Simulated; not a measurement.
Starting structure, 1 COS a cell, inverted, over a bridge Zn-Zn site (ZnS, F-43m (No. 216), (1 1 0) face):

```
CELL_PARAMETERS angstrom
7.60169 0.00000 0.00000
0.00000 5.37521 0.00000
0.00000 0.00000 26.55017
ATOMIC_POSITIONS crystal
Zn 0.25000 0.50000 0.30132
Zn 0.75000 0.50000 0.30132
S 0.50000 0.25000 0.30132
S 0.00000 0.25000 0.30132
Zn 0.50000 0.00000 0.37289
Zn 0.00000 0.00000 0.37289
S 0.75000 0.75000 0.37289
S 0.25000 0.75000 0.37289
Zn 0.75000 0.50253 0.44762
Zn 0.25000 0.50253 0.44762
S 0.00000 0.25215 0.44495
S 0.50000 0.25215 0.44495
Zn 0.00000 0.93400 0.50127
Zn 0.50000 0.93400 0.50127
S 0.25000 0.73087 0.52190
S 0.75000 0.73087 0.52190
O 0.75000 0.93400 0.61983
C 0.75000 0.93400 0.66644
S 0.75000 0.93400 0.72713
```

All numbers below come from DFT PBE+D3(BJ), scalar-relativistic, plane waves, PAW. Plane waves to 420 eV, a k mesh through Γ of 2×3×1 on the computed 19-atom cell and Gaussian smearing (0.05 eV); no spin polarisation. The cell repeats along c with a dipole correction in the vacuum.

Atoms 1, 2, 3, 4, 5, 6, 7, 8 (counted from 1) are held. The cell is fixed. Force threshold 0.04 eV/Å.

```
step E − E_final (eV) largest force (eV/Å)
   1             0.446                 5.769
   2             0.142                 1.522
   3             0.099                 0.670
   4             0.083                 0.225
   5             0.073                 0.117
   6             0.067                 0.593
   7             0.061                 0.720
   8             0.043                 0.045
   9             0.043                 0.049
  10             0.036                 0.044
  11             0.028                 0.269
  12             0.019                 0.293
  13             0.010                 0.164
  14             0.004                 0.191
  15             0.001                 0.220
  16             0.000                 0.091
  17             0.000                 0.011
```

Question: What is the final structure?

Answer:
```yaml
crystal:
  lattice:
    - [7.60169, 0.00000, 0.00000]
    - [0.00000, 5.37521, 0.00000]
    - [0.00000, 0.00000, 26.55017]
  atoms:
    - { symbol: Zn, position: [0.25000, 0.50000, 0.30132] }
    - { symbol: Zn, position: [0.75000, 0.50000, 0.30132] }
    - { symbol: S, position: [0.50000, 0.25000, 0.30132] }
    - { symbol: S, position: [0.00000, 0.25000, 0.30132] }
    - { symbol: Zn, position: [0.50000, 0.00000, 0.37289] }
    - { symbol: Zn, position: [0.00000, 0.00000, 0.37289] }
    - { symbol: S, position: [0.75000, 0.75000, 0.37289] }
    - { symbol: S, position: [0.25000, 0.75000, 0.37289] }
    - { symbol: Zn, position: [0.75000, 0.50085, 0.44735] }
    - { symbol: Zn, position: [0.25000, 0.50363, 0.44789] }
    - { symbol: S, position: [0.00051, 0.25273, 0.44490] }
    - { symbol: S, position: [0.49949, 0.25273, 0.44490] }
    - { symbol: Zn, position: [0.99953, 0.93500, 0.50127] }
    - { symbol: Zn, position: [0.50047, 0.93500, 0.50127] }
    - { symbol: S, position: [0.25000, 0.73289, 0.52219] }
    - { symbol: S, position: [0.75000, 0.72991, 0.52124] }
    - { symbol: O, position: [0.75000, 0.20876, 0.61017] }
    - { symbol: C, position: [0.75000, 0.03773, 0.63739] }
    - { symbol: S, position: [0.75000, 0.80861, 0.67372] }
```

The end is the local minimum or symmetric point that this start leads to. The slab is only 5.7 Å thick, so the energy isn't converged with thickness.

Cost: 1 run of about 16 core-minutes, on Arm Neoverse V1 (shared hosts).